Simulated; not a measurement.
# TaRu (Pm-3m): further runs

The runs below take TaRu through single point, equation of state, with LDA.

All numbers are computed with an electronic-structure code; they aren't measurements. Logs are shortened: lines on timing, memory, paths and dates and some standing lists are left out, and cuts for length are marked.

## 1. The structure

It takes space group Pm-3m (No. 221, cubic). The conventional cell has a = 3.187 Å, b = 3.187 Å, c = 3.187 Å, α = 90.00°, β = 90.00°, γ = 90.00°. Ta (site symmetry m-3m) is surrounded by 8 Ru at 2.76 Å. Around Ru (site symmetry m-3m) lie 8 Ta at 2.76 Å.

## 2. Single point, LDA, 15.21 Å³/atom (volume scaled by 0.94)

The input, input.yaml:

```yaml
crystal:
  lattice:
    - [3.1219409285, 0.0, 0.0]
    - [0.0, 3.1219409285, 0.0]
    - [0.0, 0.0, 3.1219409285]
  atoms:
    - { symbol: Ta, position: [0.5, 0.5, 0.5] }
    - { symbol: Ru, position: [0.0, 0.0, 0.0] }
hamiltonian:
  xc: lda
  pseudopotentials: { kind: paw }
kpoints:
  mp_grid: { grid: [8, 8, 8] }
scf:
  occupations: { method: fermi_dirac, width: 0.05 }
output:
  forces: true
  stress: true
  eigenvalues: true
```

Potentials or basis: built-in PAW.

The run is started by

```console
$ dft run input.yaml --threads 2 --pin off --max-ram 5632MiB --backend cpu --events-out ev --progress --plain --runs-dir out
```

The log of the run:

```text
Warning: RAYON_NUM_THREADS=2 ignored (pool sized by the plan → 2); use --threads N
Engine: dft, aarch64-unknown-linux-gnu
Pseudopotentials: kind: paw
Pseudopotential: Ta, paw, valence charge 13, recommended cutoff 420 eV (normal), Ta.paw
Pseudopotential: Ru, paw, valence charge 16, recommended cutoff 420 eV (normal), Ru.paw
Functional definition: SPW92
  exchange = slater_x
  correlation = pw_c
Crystal: 2 atoms, lattice volume = 30.428 Å³
Basis set: ecut = 420 eV, 619 PW (Γ)
Bands: 19, of which v1, the nominal top of the filled ones, is band 15 counted from 1 (14 counted from 0)
Symmetry: 48 space group operations
Space group: Pm-3m (ITA 221), of the structure as read, at distance tolerance 3.1e-5 Å
k-points: 35 of 512
Non-local potential: Ta, projectors of the file, l = 0: 3, l = 1: 2, l = 2: 2, l = 3: 1
Non-local potential: Ru, projectors of the file, l = 0: 3, l = 1: 2, l = 2: 2, l = 3: 1
PAW form: soft (Blöchl's): semilocal exchange-correlation on the pseudo side does not see the compensation charge
PAW frozen core: Ta, regenerated for the run's functional, and the local potential with it (the file was generated under x = pbe(κ = 0.804, μ = 0.2195149727645171), c = pbe(β = 0.06672455060314922))
PAW frozen core: Ru, regenerated for the run's functional, and the local potential with it (the file was generated under x = pbe(κ = 0.804, μ = 0.2195149727645171), c = pbe(β = 0.06672455060314922))
PAW one-centre angular grid: Ta, 590 points (default); XC on 64 Gauss nodes
PAW one-centre angular grid: Ru, 590 points (default); XC on 64 Gauss nodes
Initial density: superposition of atomic densities (neutral atoms: chi_scale 0, normalization atom), corrected by the library's trained network
Initial wavefunctions: pseudopotential atomic-orbital guess
Functional: x = slater, c = lda
SCF iter   1: F=—  HF=-15441.410477 eV  |F-HF|=—  |Δ(HF+E_count)|=         —  Δρ=1.50e-2  dr2=1.08e-1  ethr=1.77e-3  ⟨swp⟩=5.5  Hψ=2936  notcnv=0
preconditioner: auto → none  [metal: Δε(μ)=0.018 eV  Ē_g=5.769 eV  σ=0.050 eV  W_gap=0.09  n_scr=6 (ndim 8)  ℏωp=24.3 eV  f_vac=0.000  D(μ)=3.15/eV (n_scr^D=32)  sad-step TF]
SCF iter   2: F=—  HF=-15441.405945 eV  |F-HF|=—  |Δ(HF+E_count)|=   4.53e-3  Δρ=1.02e-2  dr2=5.56e-2  ethr=3.74e-4  ⟨swp⟩=1.1  Hψ=949  notcnv=0
SCF iter   3: F=—  HF=-15441.400550 eV  |F-HF|=—  |Δ(HF+E_count)|=   5.39e-3  Δρ=2.21e-3  dr2=1.75e-3  ethr=1.92e-4  ⟨swp⟩=1.2  Hψ=684  notcnv=0
SCF iter   4: F=—  HF=-15441.400278 eV  |F-HF|=—  |Δ(HF+E_count)|=   2.72e-4  Δρ=4.69e-4  dr2=2.28e-5  ethr=6.03e-6  ⟨swp⟩=2.3  Hψ=1084  notcnv=0
SCF iter   5: F=—  HF=-15441.400278 eV  |F-HF|=—  |Δ(HF+E_count)|=   9.29e-8  Δρ=4.63e-5  dr2=7.04e-7  ethr=7.87e-8  ⟨swp⟩=2.9  Hψ=1287  notcnv=0
SCF iter   6: F=-15441.400278 eV  HF=-15441.400278 eV  |F-HF|=3.50e-9  |Δ(HF+E_count)|=   8.54e-8  Δρ=5.40e-6  dr2=5.27e-9  ethr=3.45e-10  ⟨swp⟩=5.3  Hψ=2889  notcnv=0
SCF 1 converged in 6 iterations: F = -15441.400278 eV  dr2 = 5.27e-9
SCF converged after 6 iterations
Free energy (F): -15441.400278 eV
Harris-Foulkes:  -15441.400278 eV  (|F-HF|=3.50e-9)
Internal energy: -15441.374298 eV  (E = F + TS)
E sigma→0 (E₀):  -15441.387288 eV
Entropy (-TS):   -0.025979 eV (-12.990 meV/atom)
Fermi energy:    22.305446 eV
--- Per-component energies (eV) ---
  E_band       = -154.110831
  E_kinetic    = 883.802067
  E_local      = -1874.247556  (includes V_loc(G=0)·N_el)
  E_nonlocal   = 369.270510
  E_hartree    = 627.526983
  E_xc         = -407.596210
  E_vxc        = -444.556514  (∫ρ·V_xc dr)
  E_paw        = -11490.664072  (= ΣΔE_a)
  E_vpaw       = -343.434785  (= ΣTr[D̂ρ^β])
  E_aug_tail   = -0.000086  (compensation charges beyond the density's cutoff)
  E_ewald      = -3550.296522
  E_core_change = 0.830588  (= ΣΔE_core)
  E_smearing   = -0.025979  (= −TS)
  E_closure    = 0.000000  (closes the sum)
  Σ components = -15441.400278   (vs F -15441.400278, Δ=0.00e0)
--- Forces (eV/Å), atoms counted from 1 ---
  atom   1  Ta     0.00000000     0.00000000     0.00000000
  atom   2  Ru    -0.00000000     0.00000000    -0.00000000
  max |Σ_I F_I| component: 9.86e-30 eV/Å
--- Stress (GPa, compression-positive) ---
       -0.522846      -0.000000       0.000000
        0.000000      -0.522846       0.000000
        0.000000       0.000000      -0.522846
  P = ⅓ Tr σ = -0.5228 GPa (-5.228 kbar)
--- Band table (eV; the first three rows and the last of 35) ---
  k-point 0: bands = ["-50.8091", "-46.1904", "-20.8527", "-20.8527", "-20.8527", "-12.5465", "-12.5465", "-12.5465", "13.2086", "15.9902", "15.9902", "19.7735", "19.7735", "19.7735", "23.3327", "23.3327", "26.6180", "26.6180", "26.6180"]
  k-point 1: bands = ["-50.8073", "-46.1889", "-20.8694", "-20.8492", "-20.8492", "-12.6076", "-12.5471", "-12.5471", "13.5739", "16.1721", "16.2761", "19.7459", "19.7459", "19.8951", "22.9027", "23.4842", "25.5340", "25.5340", "26.3557"]
  k-point 2: bands = ["-50.8029", "-46.1851", "-20.9096", "-20.8408", "-20.8408", "-12.7528", "-12.5487", "-12.5487", "14.5789", "16.7028", "16.9753", "19.7158", "19.7158", "20.2261", "21.8232", "23.7750", "23.9077", "23.9077", "25.7016"]
  k-point 34: bands = ["-50.7784", "-46.1458", "-20.9468", "-20.9468", "-20.9468", "-12.8796", "-12.8796", "-12.8796", "18.4075", "18.4075", "18.4075", "19.1742", "19.1742", "19.1742", "22.0229", "22.0229", "26.7961", "26.7961", "29.5984"]
```

Run time: 0.91 s. Hardware: 2 threads of Arm Neoverse V1, shared host; peak memory 0.29 GiB.

What came out:

```yaml
Free_energy: -15441.4003 eV
Pressure: -0.5 GPa
Band_gap_on_the_k_mesh: none (metal or under the smearing width)
```

Caveat: the PAW data sets come from PBE, with cores solved anew for the run's functional, which leaves a small shift of forces and pressure.

## 3. Single point, LDA, 15.54 Å³/atom (volume scaled by 0.96)

input.yaml, as its differences from that of step 2:

```diff
@@ -2,5 +2,5 @@
   lattice:
-    - [3.1219409285, 0.0, 0.0]
-    - [0.0, 3.1219409285, 0.0]
-    - [0.0, 0.0, 3.1219409285]
+    - [3.1439271524, 0.0, 0.0]
+    - [0.0, 3.1439271524, 0.0]
+    - [0.0, 0.0, 3.1439271524]
   atoms:
@@ -19 +19,5 @@
   eigenvalues: true
+  write_density: true
+  write_potential: true
+  elf: true
+  volumetric_format: npy
```

Potentials or basis: built-in PAW.

The run is started by

```console
$ dft run input.yaml --threads 2 --pin off --max-ram 5632MiB --backend cpu --events-out ev --progress --plain --runs-dir out
```

It took 1.2 s on 2 threads of Arm Neoverse V1, shared host; peak memory 0.29 GiB.

Results (log left out):

| Item | Value |
| --- | --- |
| Free energy | -15441.3865 eV |
| Pressure | -6.2 GPa |
| Band gap on the k mesh | none (metal or under the smearing width) |

Caveat: the PAW data sets come from PBE, with cores solved anew for the run's functional, which leaves a small shift of forces and pressure.

## 4. Single point, LDA, 15.86 Å³/atom (volume scaled by 0.98)

The input, input.yaml:

```yaml
crystal:
  lattice:
    - [3.1656100938, 0.0, 0.0]
    - [0.0, 3.1656100938, 0.0]
    - [0.0, 0.0, 3.1656100938]
  atoms:
    - { symbol: Ta, position: [0.5, 0.5, 0.5] }
    - { symbol: Ru, position: [0.0, 0.0, 0.0] }
hamiltonian:
  xc: lda
  pseudopotentials: { kind: paw }
kpoints:
  mp_grid: { grid: [8, 8, 8] }
scf:
  occupations: { method: fermi_dirac, width: 0.05 }
output:
  forces: true
  stress: true
  eigenvalues: true
```

The run is started by

```console
$ dft run input.yaml --threads 2 --pin off --max-ram 5632MiB --backend cpu --events-out ev --progress --plain --runs-dir out
```

Wall time 0.95 s (2 threads of Arm Neoverse V1, shared host); peak memory 0.29 GiB.

Results (log left out):

```
Free energy            : -15441.3509 eV
Pressure               : -11.3 GPa
Band gap on the k mesh : none (metal or under the smearing width)
```

Caveat: the PAW data sets come from PBE, with cores solved anew for the run's functional, which leaves a small shift of forces and pressure.

## 5. Single point, LDA, 16.19 Å³/atom

input.yaml, as its differences from that of step 4:

```diff
@@ -2,5 +2,5 @@
   lattice:
-    - [3.1656100938, 0.0, 0.0]
-    - [0.0, 3.1656100938, 0.0]
-    - [0.0, 0.0, 3.1656100938]
+    - [3.187, 0.0, 0.0]
+    - [0.0, 3.187, 0.0]
+    - [0.0, 0.0, 3.187]
   atoms:
```

The run is started by

```console
$ dft run input.yaml --threads 2 --pin off --max-ram 5632MiB --backend cpu --events-out ev --progress --plain --runs-dir out
```

Run time: 0.93 s. Hardware: 2 threads of Arm Neoverse V1, shared host; peak memory 0.29 GiB.

The run converged. Its results:

```yaml
Free_energy: -15441.2959 eV
Pressure: -15.8 GPa
Band_gap_on_the_k_mesh: none (metal or under the smearing width)
```

Caveat: the PAW data sets come from PBE, with cores solved anew for the run's functional, which leaves a small shift of forces and pressure.

## 6. Single point, LDA, 16.51 Å³/atom (volume scaled by 1.02)

input.yaml, as its differences from that of step 5:

```diff
@@ -2,5 +2,5 @@
   lattice:
-    - [3.187, 0.0, 0.0]
-    - [0.0, 3.187, 0.0]
-    - [0.0, 0.0, 3.187]
+    - [3.2081065754, 0.0, 0.0]
+    - [0.0, 3.2081065754, 0.0]
+    - [0.0, 0.0, 3.2081065754]
   atoms:
```

Potentials or basis: built-in PAW.

The run is started by

```console
$ dft run input.yaml --threads 2 --pin off --max-ram 5632MiB --backend cpu --events-out ev --progress --plain --runs-dir out
```

Wall time 0.95 s (2 threads of Arm Neoverse V1, shared host); peak memory 0.29 GiB.

It converged, with:

```yaml
Free_energy: -15441.2236 eV
Pressure: -19.9 GPa
Band_gap_on_the_k_mesh: none (metal or under the smearing width)
```

Caveat: the PAW data sets come from PBE, with cores solved anew for the run's functional, which leaves a small shift of forces and pressure.

## 7. Single point, LDA, 16.83 Å³/atom (volume scaled by 1.04)

input.yaml, as its differences from that of step 6:

```diff
@@ -2,5 +2,5 @@
   lattice:
-    - [3.2081065754, 0.0, 0.0]
-    - [0.0, 3.2081065754, 0.0]
-    - [0.0, 0.0, 3.2081065754]
+    - [3.22893902, 0.0, 0.0]
+    - [0.0, 3.22893902, 0.0]
+    - [0.0, 0.0, 3.22893902]
   atoms:
@@ -19 +19,5 @@
   eigenvalues: true
+  write_density: true
+  write_potential: true
+  elf: true
+  volumetric_format: npy
```

The run is started by

```console
$ dft run input.yaml --threads 2 --pin off --max-ram 5632MiB --backend cpu --events-out ev --progress --plain --runs-dir out
```

It took 1.2 s on 2 threads of Arm Neoverse V1, shared host; peak memory 0.3 GiB.

Results (log left out):

| Quantity | Value |
| --- | --- |
| Free energy | -15441.1357 eV |
| Pressure | -23.5 GPa |
| Band gap on the k mesh | none (metal or under the smearing width) |

Caveat: the PAW data sets come from PBE, with cores solved anew for the run's functional, which leaves a small shift of forces and pressure.

## 8. Single point, LDA, 17.16 Å³/atom (volume scaled by 1.06)

The input, input.yaml:

```yaml
crystal:
  lattice:
    - [3.2495060651, 0.0, 0.0]
    - [0.0, 3.2495060651, 0.0]
    - [0.0, 0.0, 3.2495060651]
  atoms:
    - { symbol: Ta, position: [0.5, 0.5, 0.5] }
    - { symbol: Ru, position: [0.0, 0.0, 0.0] }
hamiltonian:
  xc: lda
  pseudopotentials: { kind: paw }
kpoints:
  mp_grid: { grid: [8, 8, 8] }
scf:
  occupations: { method: fermi_dirac, width: 0.05 }
output:
  forces: true
  stress: true
  eigenvalues: true
```

The run is started by

```console
$ dft run input.yaml --threads 2 --pin off --max-ram 5632MiB --backend cpu --events-out ev --progress --plain --runs-dir out
```

Run time: 0.91 s. Hardware: 2 threads of Arm Neoverse V1, shared host; peak memory 0.29 GiB.

Results (log left out):

| Property | Result |
| --- | --- |
| Free energy | -15441.0341 eV |
| Pressure | -26.7 GPa |
| Band gap on the k mesh | none (metal or under the smearing width) |

Caveat: the PAW data sets come from PBE, with cores solved anew for the run's functional, which leaves a small shift of forces and pressure.

## 9. Equation of state, LDA

Potentials or basis: built-in PAW.

This step only gathers the single runs of the series.

Results:

```yaml
Equilibrium_volume: "15.19 Å³/atom (rough: see the caveat)"
Bulk_modulus: 286 GPa (rough)
```

Energy against volume, from the lowest point:
| volume (Å³/atom) | energy (meV/atom) |
| --- | --- |
| 15.214 | 0.00 |
| 15.538 | 6.91 |
| 15.861 | 24.68 |
| 16.185 | 52.18 |
| 16.509 | 88.36 |
| 16.833 | 132.27 |
| 17.156 | 183.08 |

Caveat: the minimum lies near or beyond the end of the volumes run.
